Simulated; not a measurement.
Sensitivity of the gradients in H₇IN₂ to the input

This input was run with an electronic-structure code:

```yaml
crystal:
  lattice:
    - [7.3909374, 0.0, 0.0]
    - [0.0, 7.39842722, 0.0]
    - [0.0, 0.0, 9.6367719]
  atoms:
    - { symbol: H, position: [0.5, 0.5, 0.0] }
    - { symbol: H, position: [0.0, 0.0, 0.5] }
    - { symbol: H, position: [0.0, 0.0, 0.0] }
    - { symbol: H, position: [0.5, 0.5, 0.5] }
    - { symbol: H, position: [0.32838566, 0.65550685, 0.90948917] }
    - { symbol: H, position: [0.17161434, 0.84449315, 0.40948917] }
    - { symbol: H, position: [0.82838566, 0.84449315, 0.09051083] }
    - { symbol: H, position: [0.67161434, 0.65550685, 0.59051083] }
    - { symbol: H, position: [0.67161434, 0.34449315, 0.09051083] }
    - { symbol: H, position: [0.82838566, 0.15550685, 0.59051083] }
    - { symbol: H, position: [0.17161434, 0.15550685, 0.90948917] }
    - { symbol: H, position: [0.32838566, 0.34449315, 0.40948917] }
    - { symbol: H, position: [0.26836965, 0.58274209, 0.06477583] }
    - { symbol: H, position: [0.23163035, 0.91725791, 0.56477583] }
    - { symbol: H, position: [0.76836965, 0.91725791, 0.93522417] }
    - { symbol: H, position: [0.73163035, 0.58274209, 0.43522417] }
    - { symbol: H, position: [0.73163035, 0.41725791, 0.93522417] }
    - { symbol: H, position: [0.76836965, 0.08274209, 0.43522417] }
    - { symbol: H, position: [0.23163035, 0.08274209, 0.06477583] }
    - { symbol: H, position: [0.26836965, 0.41725791, 0.56477583] }
    - { symbol: H, position: [0.4249859, 0.73971773, 0.05038607] }
    - { symbol: H, position: [0.0750141, 0.76028227, 0.55038607] }
    - { symbol: H, position: [0.9249859, 0.76028227, 0.94961393] }
    - { symbol: H, position: [0.5750141, 0.73971773, 0.44961393] }
    - { symbol: H, position: [0.5750141, 0.26028227, 0.94961393] }
    - { symbol: H, position: [0.9249859, 0.23971773, 0.44961393] }
    - { symbol: H, position: [0.0750141, 0.23971773, 0.05038607] }
    - { symbol: H, position: [0.4249859, 0.26028227, 0.55038607] }
    - { symbol: I, position: [0.0, 0.49996612, 0.75] }
    - { symbol: I, position: [0.5, 3.388e-05, 0.25] }
    - { symbol: I, position: [0.0, 0.50003388, 0.25] }
    - { symbol: I, position: [0.5, 0.99996612, 0.75] }
    - { symbol: "N", position: [0.37592805, 0.62420923, 0.00581333] }
    - { symbol: "N", position: [0.12407195, 0.87579077, 0.50581333] }
    - { symbol: "N", position: [0.87592805, 0.87579077, 0.99418667] }
    - { symbol: "N", position: [0.62407195, 0.62420923, 0.49418667] }
    - { symbol: "N", position: [0.62407195, 0.37579077, 0.99418667] }
    - { symbol: "N", position: [0.87592805, 0.12420923, 0.49418667] }
    - { symbol: "N", position: [0.12407195, 0.12420923, 0.00581333] }
    - { symbol: "N", position: [0.37592805, 0.37579077, 0.50581333] }
kpoints:
  mp_grid: { grid: [4, 4, 3] }
scf:
  occupations: { method: tetrahedron_uncorrected }
hamiltonian:
  xc: rpbe
  pseudopotentials: { kind: paw }
output:
  forces: true
  stress: true
  populations: true
  efg:
    quadrupole_moments_barn: { H: 0.00285783, I: -0.68822, "N": 0.02044 }
    contact_densities: true
basis:
  ecutrho_ratio: 9
```

```sh
dft run input.yaml --threads 1 --pin off --max-ram 2560MiB --backend cpu --events-out ev --progress --plain --runs-dir out
```

It converged. Of its output the block on the nuclei alone is shown, without the SCF iterations, energies, forces and stress (one atom of each set):

```
--- PAW observables at the nuclei: V_zz in 10²¹ V/m², potentials from the cell's mean, atoms counted from 1 ---
  atom   1  H  V_zz =    -0.158385   η = 0.0254   by run symmetry: allowed   C_q = -0.0109 MHz
            electrostatic potential = -33.376484 V   contact ρ = 2.299187 e/Å³
  atom   5  H  V_zz =    +3.492089   η = 0.0418   by run symmetry: allowed   C_q = +0.2413 MHz
            electrostatic potential = -34.192315 V   contact ρ = 3.188199 e/Å³
  atom  13  H  V_zz =    +3.281932   η = 0.0600   by run symmetry: allowed   C_q = +0.2268 MHz
            electrostatic potential = -34.217080 V   contact ρ = 3.154110 e/Å³
  atom  21  H  V_zz =    +3.326447   η = 0.0532   by run symmetry: allowed   C_q = +0.2299 MHz
            electrostatic potential = -34.215635 V   contact ρ = 3.161111 e/Å³
  atom  29  I  V_zz =    +5.903005   η = 0.3659   by run symmetry: allowed   C_q = -98.2324 MHz
            electrostatic potential = -8882.586677 V   contact ρ = 1604742.535232 e/Å³
  atom  33  N  V_zz =    -4.778442   η = 0.0680   by run symmetry: allowed   C_q = -2.3617 MHz
            electrostatic potential = -506.321921 V   contact ρ = 1414.993224 e/Å³
```

Task: Can these gradients be trusted, and how do they compare with a run on standard settings?

Result: As results of these settings, within the limits told below. Against the standard input the change is `basis.ecutrho_ratio`: not typed → 9; `scf.occupations.width`: 0.02 → not typed; `scf.occupations.method`: fermi_dirac → tetrahedron_uncorrected; `hamiltonian.xc`: pbe → rpbe. A site carries the number of its first atom; V_zz in 10²¹ V/m².

| site | atom | V_zz standard | η standard | V_zz here | η here |
| --- | --- | --- | --- | --- | --- |
| H1 | 1 | -0.12 | 0.07 | -0.16 | 0.03 |
| H5 | 5 | 3.49 | 0.04 | 3.49 | 0.04 |
| H13 | 13 | 3.29 | 0.06 | 3.28 | 0.06 |
| H21 | 21 | 3.33 | 0.05 | 3.33 | 0.05 |
| I | 29 | 5.70 | 0.32 | 5.90 | 0.37 |
| N | 33 | -4.71 | 0.07 | -4.78 | 0.07 |

The largest change of V_zz is on I, from 5.70 to 5.90. In per cent, |V_zz| changes by 0 on H, +4 on I, +1 on N (all sites that start above 0.5). SCF iterations: 7 and 7. New warnings: band table not solved further.

On the reference run: The largest force is 0.3 eV/Å, so the atoms aren't at the calculated equilibrium and relaxing them would move these values. Without spin–orbit coupling the gradients at and beside I can be off by some per cent, at some sites by more. The lattice is static: at room temperature NH₃ may turn and average the couplings of its hydrogen.

Run times: of two timed runs behind this (inputs of 40 atoms), the shorter took 86 s of wall time and the longer 1.9 min, on one thread of Arm Neoverse V1. The hosts were shared with other jobs. The program was a development build.
